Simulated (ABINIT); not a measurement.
# MgSi (P1) in ABINIT: single point with LDA

Aim: the single point of MgSi with LDA.

All numbers are computed with ABINIT 10.8.3 (patched build); they aren't measurements. Logs are shortened: lines on timing, memory, paths and dates and some standing lists are left out, and cuts for length are marked. The log counts tension as positive stress, the text compression.

## (1) Starting point

The typed cell holds 4 atoms: a = 2.908 Å, b = 4.103 Å, c = 5.817 Å, α = 90.00°, β = 90.00°, γ = 90.00°.

The cell comes from a database or a generator and needn't be the stable form of this composition.

## (2) Single point, LDA

File run.abi:

```
# Pseudopotentials
pp_dirpath "./"
pseudos "Mg.upf, Si.upf"

# Structure
acell 3*1.0
rprim
    -5.4960681225     0.0000000000     0.0000000000
     0.0000000000     0.0000000000    -7.7543532024
     0.0000000000   -10.9921362450     0.0000000000
ntypat 2
znucl 12 14
natom 4
typat 1 1 2 2
xred
     0.9794959800     0.0091816000     0.5133305700
     0.0205040200     0.9908184000     0.9866694300
     0.4911555300     0.4910691100     0.2552962600
     0.5088444700     0.5089308900     0.7447037400
chkprim 0
chksymtnons 0
tolsym 1.0e-6

# Plane-wave basis
ecut 1142.878222 eV

# k points
kptopt 1
ngkpt 7 5 4
nshiftk 1
shiftk 0.0 0.0 0.0

# Exchange and correlation
ixc 7

# Bands and occupations
nband 18
occopt 3
tsmear 0.00183747

# SCF cycle
nstep 100
tolvrs 1.0e-10

# Output
iomode 3
prtwf 0
prtden 0
prteig 0
prtebands 0
```

Potentials or basis: PseudoDojo NC SR LDA v0.4.1 standard.

Launch:

```bash
$ abinit run.abi > log 2>&1
```

run.abo:

```text
.Version 10.8.3 of ABINIT
 Symmetries : space group P1 (#  1); Bravais aP (primitive triclinic)
================================================================================
 Values of the parameters that define the memory need of the present run
     intxc =       0    ionmov =       0      iscf =       7    lmnmax =       6
     lnmax =       6     mgfft =      72  mpssoang =       3    mqgrid =    3207
     natom =       4  nloc_mem =       1    nspden =       1   nspinor =       1
    nsppol =       1      nsym =       1    n1xccc =    2501    ntypat =       2
    occopt =       3   xclevel =       1
       mpw =        6150          nfft =      124416          nkpt =          71
================================================================================
================================================================================

--------------------------------------------------------------------------------
------------- Echo of variables that govern the present computation ------------
--------------------------------------------------------------------------------
 -outvars: echo values of preprocessed input variables --------
            acell      1.0000000000E+00  1.0000000000E+00  1.0000000000E+00 Bohr
              amu      2.43050000E+01  2.80855000E+01
          chkprim           0
      chksymtnons           0
             ecut      4.20000000E+01 Hartree
                       outvar_i_n : Printing only first  50 k-points.
              ixc           7
                       outvar_i_n : Printing only first  50 k-points.
         kptrlatt        7    0    0      0    5    0      0    0    4
          kptrlen      3.84724769E+01
            natom           4
            nband          18
            ngfft          36      48      72
             nkpt          71
            nstep         100
             nsym           1
           ntypat           2
                       prtocc : prtvol=0, do not print more k-points.
           occopt           3
           prtden           0
        prtebands           0
           prteig           0
            prtwf           0
            rprim     -5.4960681225E+00  0.0000000000E+00  0.0000000000E+00
                       0.0000000000E+00  0.0000000000E+00 -7.7543532024E+00
                       0.0000000000E+00 -1.0992136245E+01  0.0000000000E+00
          spgroup           1
           tolsym      1.00000000E-06
           tolvrs      1.00000000E-10
           tsmear      1.83747000E-03 Hartree
            typat      1  1  2  2
                       outvars : Printing only first  50 k-points.
           xangst     -2.8487602293E+00 -2.9859350976E+00 -3.7676025318E-02
                      -5.9633768703E-02 -5.7392468965E+00 -4.0657509719E+00
                      -1.4284737955E+00 -1.4850042206E+00 -2.0150662435E+00
                      -1.4799202025E+00 -4.3317837754E+00 -2.0883607537E+00
            xcart     -5.3833766318E+00 -5.6425995642E+00 -7.1197369363E-02
                      -1.1269149071E-01 -1.0845604803E+01 -7.6831558330E+00
                      -2.6994242516E+00 -2.8062512728E+00 -3.8079233257E+00
                      -2.7966438709E+00 -8.1858849722E+00 -3.9464298767E+00
             xred      9.7949598000E-01  9.1816000000E-03  5.1333057000E-01
                       2.0504020000E-02  9.9081840000E-01  9.8666943000E-01
                       4.9115553000E-01  4.9106911000E-01  2.5529626000E-01
                       5.0884447000E-01  5.0893089000E-01  7.4470374000E-01
            znucl       12.00000   14.00000

================================================================================

 chkinp: Checking input parameters for consistency.

================================================================================
== DATASET  1 ==================================================================

--- !DatasetInfo
iteration_state: {dtset: 1, }
dimensions: {natom: 4, nkpt: 71, mband: 18, nsppol: 1, nspinor: 1, nspden: 1, mpw: 6150, }
cutoff_energies: {ecut:  42.0, pawecutdg:  -1.0, }
electrons: {nelect:   2.80000000E+01, charge:   0.00000000E+00, occopt:   3.00000000E+00, tsmear:   1.83747000E-03, }
meta: {optdriver: 0, ionmov: 0, optcell: 0, iscf: 7, paral_kgb: 0, }
...

 Exchange-correlation functional for the present dataset will be:
  LDA: Perdew-Wang 92 LSD fit to Ceperley-Alder data - ixc=7
  J.P.Perdew and Y.Wang, PRB 45, 13244 (1992)

 Real(R)+Recip(G) space primitive vectors, cartesian coordinates (Bohr,Bohr^-1):
 R(1)= -5.4960681  0.0000000  0.0000000  G(1)= -0.1819483  0.0000000  0.0000000
 R(2)=  0.0000000  0.0000000 -7.7543532  G(2)=  0.0000000  0.0000000 -0.1289598
 R(3)=  0.0000000-10.9921362  0.0000000  G(3)=  0.0000000 -0.0909741  0.0000000
 Unit cell volume ucvol=  4.6846785E+02 bohr^3
 Angles (23,13,12)=  9.00000000E+01  9.00000000E+01  9.00000000E+01 degrees

 getcut: wavevector=  0.0000  0.0000  0.0000  ngfft=  36  48  72
         ecut(hartree)=     42.000   => boxcut(ratio)=   2.12181

--- Pseudopotential description ------------------------------------------------
- pspini: atom type   1  psp file is ./Mg.upf
12 -1012 1 -1 1510                            pspcod,pspxc,lmax,lloc,mmax
     nproj     2     2     0

- pspini: atom type   2  psp file is ./Si.upf
12 -1012 2 -1 1510                            pspcod,pspxc,lmax,lloc,mmax
     nproj     2     2     2

   8.90706026E+02                                ecore*ucvol(ha*bohr**3)
--------------------------------------------------------------------------------

================================================================================

--- !BeginCycle
iteration_state: {dtset: 1, }
solver: {iscf: 7, nstep: 100, nline: 4, wfoptalg: 0, }
tolerances: {tolvrs: 1.00E-10, }
...

     iter   Etot(hartree)      deltaE(h)  residm     vres2
 ETOT  1  -127.01376005835    -1.270E+02 2.626E-01 1.275E+02
 ETOT  2  -127.07352553706    -5.977E-02 3.074E-02 1.594E+00
 ETOT  3  -127.07369441464    -1.689E-04 1.461E-03 1.214E-01
 ETOT  4  -127.07371234349    -1.793E-05 8.082E-04 1.539E-02
 ETOT  5  -127.07371394356    -1.600E-06 5.845E-04 4.463E-04
 ETOT  6  -127.07371396984    -2.628E-08 2.622E-04 1.643E-05
 ETOT  7  -127.07371397109    -1.253E-09 1.254E-04 2.305E-07
 ETOT  8  -127.07371397112    -3.465E-11 5.820E-05 1.715E-09
 ETOT  9  -127.07371397112     1.663E-12 1.054E-04 2.412E-11

 At SCF step    9       vres2   =  2.41E-11 < tolvrs=  1.00E-10 =>converged.

 Cartesian components of stress tensor (hartree/bohr^3)
  sigma(1 1)=  9.72202596E-05  sigma(3 2)= -6.75242623E-07
  sigma(2 2)=  8.73784379E-05  sigma(3 1)=  2.54521361E-06
  sigma(3 3)=  1.33695099E-04  sigma(2 1)=  7.69816265E-07

--- !ResultsGS
iteration_state: {dtset: 1, }
comment   : Summary of ground state results
lattice_vectors:
- [ -5.4960681,   0.0000000,   0.0000000, ]
- [  0.0000000,   0.0000000,  -7.7543532, ]
- [  0.0000000, -10.9921362,   0.0000000, ]
lattice_lengths: [   5.49607,    7.75435,   10.99214, ]
lattice_angles: [ 90.000,  90.000,  90.000, ] # degrees, (23, 13, 12)
lattice_volume:   4.6846785E+02
convergence: {deltae:  1.663E-12, res2:  2.412E-11, residm:  1.054E-04, diffor: null, }
etotal    :  -1.27073714E+02
entropy   :   0.00000000E+00
fermie    :   2.28686427E-01
cartesian_stress_tensor: # hartree/bohr^3
- [  9.72202596E-05,   7.69816265E-07,   2.54521361E-06, ]
- [  7.69816265E-07,   8.73784379E-05,  -6.75242623E-07, ]
- [  2.54521361E-06,  -6.75242623E-07,   1.33695099E-04, ]
pressure_GPa:  -3.1215E+00
xred      :
- [  9.7950E-01,   9.1816E-03,   5.1333E-01, Mg]
- [  2.0504E-02,   9.9082E-01,   9.8667E-01, Mg]
- [  4.9116E-01,   4.9107E-01,   2.5530E-01, Si]
- [  5.0884E-01,   5.0893E-01,   7.4470E-01, Si]
cartesian_forces: # hartree/bohr
- [ -1.02855753E-03,   1.27821109E-02,   1.74278405E-03, ]
- [  4.70041709E-04,  -1.29066685E-02,  -2.34027095E-03, ]
- [ -1.20037382E-03,   6.64078456E-04,  -3.72203282E-03, ]
- [  1.75888965E-03,  -5.39520855E-04,   4.31951973E-03, ]
force_length_stats: {min:   3.96679037E-03, max:   1.31255437E-02, mean:   8.68216184E-03, }
...

 Integrated electronic density in atomic spheres:
 ------------------------------------------------
 Atom  Sphere_radius  Integrated_density
    1        2.00000          8.34053554
    2        2.00000          8.33137130
    3        2.00000          1.65073458
    4        2.00000          1.67523822
================================================================================

 ----iterations are completed or convergence reached----

 Mean square residual over all n,k,spin=   19.000E-08; max=  10.539E-05
 reduced coordinates (array xred) for    4 atoms
       0.979495980000      0.009181600000      0.513330570000
       0.020504020000      0.990818400000      0.986669430000
       0.491155530000      0.491069110000      0.255296260000
       0.508844470000      0.508930890000      0.744703740000
 rms dE/dt=  5.9582E-02; max dE/dt=  1.4050E-01; dE/dt below (all hartree)
    1      -0.005653021120      0.013514166065      0.140502690394
    2       0.002583382394     -0.018147284559     -0.141871871996
    3      -0.006597335167     -0.028861954123      0.007299627125
    4       0.009666978461      0.033495084654     -0.005930500486

 cartesian coordinates (angstrom) at end:
    1     -2.84876022932098    -2.98593509758084    -0.03767602531767
    2     -0.05963376870337    -5.73924689649221    -4.06575097190130
    3     -1.42847379554847    -1.48500422060413    -2.01506624347429
    4     -1.47992020247588    -4.33178377544457    -2.08836075374468

 cartesian forces (hartree/bohr) at end:
    1     -0.00102855753176     0.01278211086575     0.00174278404694
    2      0.00047004170881    -0.01290666846672    -0.00234027095419
    3     -0.00120037382392     0.00066407845602    -0.00372203282194
    4      0.00175888964686    -0.00053952085506     0.00431951972920
 frms,max,avg= 5.6090398E-03 1.2906668E-02   2.078E-10 -1.250E-09  3.881E-10 h/b

 cartesian forces (eV/Angstrom) at end:
    1     -0.05289055483737     0.65728256787425     0.08961755891902
    2      0.02417051648373    -0.66368757724017    -0.12034157100105
    3     -0.06172570381210     0.03414828719830    -0.19139462304862
    4      0.09044574216574    -0.02774327783239     0.22211863513066
 frms,max,avg= 2.8842843E-01 6.6368758E-01   1.069E-08 -6.428E-08  1.995E-08 e/A
 length scales=  1.000000000000  1.000000000000  1.000000000000 bohr
              =  0.529177210544  0.529177210544  0.529177210544 angstroms
 Fermi (or HOMO) energy (hartree) =   0.22869   Average Vxc (hartree)=  -0.37307
 Eigenvalues (hartree) for nkpt=  71  k points:
 kpt#   1, nband= 18, wtk=  0.00714, kpt=  0.0000  0.0000  0.0000 (reduced coord)
  -2.54587   -2.54407   -1.35001   -1.34860   -1.34850   -1.34739   -1.34690   -1.34678
  -0.18196   -0.05882    0.01628    0.12756    0.19286    0.22859    0.32213    0.33659
   0.37750    0.38978
      occupation numbers for kpt#   1
   2.00000    2.00000    2.00000    2.00000    2.00000    2.00000    2.00000    2.00000
   2.00000    2.00000    2.00000    2.00000    2.00000    1.02721    0.00000    0.00000
   0.00000    0.00000
 prteigrs : prtvol=0 or 1, do not print more k-points.

--- !EnergyTerms
iteration_state     : {dtset: 1, }
comment             : Components of total free energy in Hartree
kinetic             :  7.06760413778260E+01
hartree             :  4.54293928290001E+01
xc                  : -1.84968359613973E+01
Ewald energy        : -6.29203833371393E+01
psp_core            :  1.90131730916931E+00
local_psp           : -1.28624751259051E+02
non_local_psp       : -3.50379217565504E+01
internal            : -1.27073140798142E+02
'-kT*entropy'       : -5.73172980810770E-04
total_energy        : -1.27073713971123E+02
total_energy_eV     : -3.45785191257955E+03
band_energy         : -2.56129242516553E+01
...

 Cartesian components of stress tensor (hartree/bohr^3)
  sigma(1 1)=  9.72202596E-05  sigma(3 2)= -6.75242623E-07
  sigma(2 2)=  8.73784379E-05  sigma(3 1)=  2.54521361E-06
  sigma(3 3)=  1.33695099E-04  sigma(2 1)=  7.69816265E-07

-Cartesian components of stress tensor (GPa)         [Pressure= -3.1215E+00 GPa]
- sigma(1 1)=  2.86031879E+00  sigma(3 2)= -1.98663239E-02
- sigma(2 2)=  2.57076240E+00  sigma(3 1)=  7.48827697E-02
- sigma(3 3)=  3.93344561E+00  sigma(2 1)=  2.26487765E-02

== END DATASET(S) ==============================================================
================================================================================

 -outvars: echo values of variables after computation  --------
            acell      1.0000000000E+00  1.0000000000E+00  1.0000000000E+00 Bohr
           etotal     -1.2707371397E+02
            fcart     -1.0285575318E-03  1.2782110866E-02  1.7427840469E-03
                       4.7004170881E-04 -1.2906668467E-02 -2.3402709542E-03
                      -1.2003738239E-03  6.6407845602E-04 -3.7220328219E-03
                       1.7588896469E-03 -5.3952085506E-04  4.3195197292E-03
            rprim     -5.4960681225E+00  0.0000000000E+00  0.0000000000E+00
                       0.0000000000E+00  0.0000000000E+00 -7.7543532024E+00
                       0.0000000000E+00 -1.0992136245E+01  0.0000000000E+00
           strten      9.7220259591E-05  8.7378437893E-05  1.3369509879E-04
                      -6.7524262306E-07  2.5452136087E-06  7.6981626497E-07
           xangst     -2.8487602293E+00 -2.9859350976E+00 -3.7676025318E-02
                      -5.9633768703E-02 -5.7392468965E+00 -4.0657509719E+00
                      -1.4284737955E+00 -1.4850042206E+00 -2.0150662435E+00
                      -1.4799202025E+00 -4.3317837754E+00 -2.0883607537E+00
             xred      9.7949598000E-01  9.1816000000E-03  5.1333057000E-01
                       2.0504020000E-02  9.9081840000E-01  9.8666943000E-01
                       4.9115553000E-01  4.9106911000E-01  2.5529626000E-01
                       5.0884447000E-01  5.0893089000E-01  7.4470374000E-01
 Calculation completed.
```

Run time: 3 min. Hardware: 1 thread of AMD EPYC 7R43 (Zen 3), shared host; peak memory 0.19 GiB.

What came out:

```
Free energy                                           : -3457.8519 eV
Pressure                                              : -3.1 GPa
Largest force                                         : 0.675 eV/Å
Band gap on the k mesh                                : none (metal or under the smearing width)
Valence electrons inside the program's atomic spheres : Mg 8.34, 8.33; Si 1.65, 1.68
```

Forces on the atoms (eV/Å):
```
Mg  -0.053  0.657  0.090
Mg   0.024 -0.664 -0.120
Si  -0.062  0.034 -0.191
Si   0.090 -0.028  0.222
```

Stress tensor (GPa, compression positive):
```
-2.86 -0.02 -0.07
-0.02 -2.57  0.02
-0.07  0.02 -3.93
```

Levels at points of the mesh, in eV from the Fermi level:
| k point | band 10 | band 11 | band 12 | band 13 | band 14 | band 15 | band 16 | band 17 | band 18 |
| --- | --- | --- | --- | --- | --- | --- | --- | --- | --- |
| (0.00, 0.00, 0.00) | -7.82 | -5.78 | -2.75 | -0.97 | 0.00 | 2.54 | 2.94 | 4.05 | 4.38 |
| (0.00, 0.00, 0.50) | -9.96 | -2.06 | -1.71 | -1.57 | -1.39 | -0.05 | 0.29 | 4.99 | 5.30 |
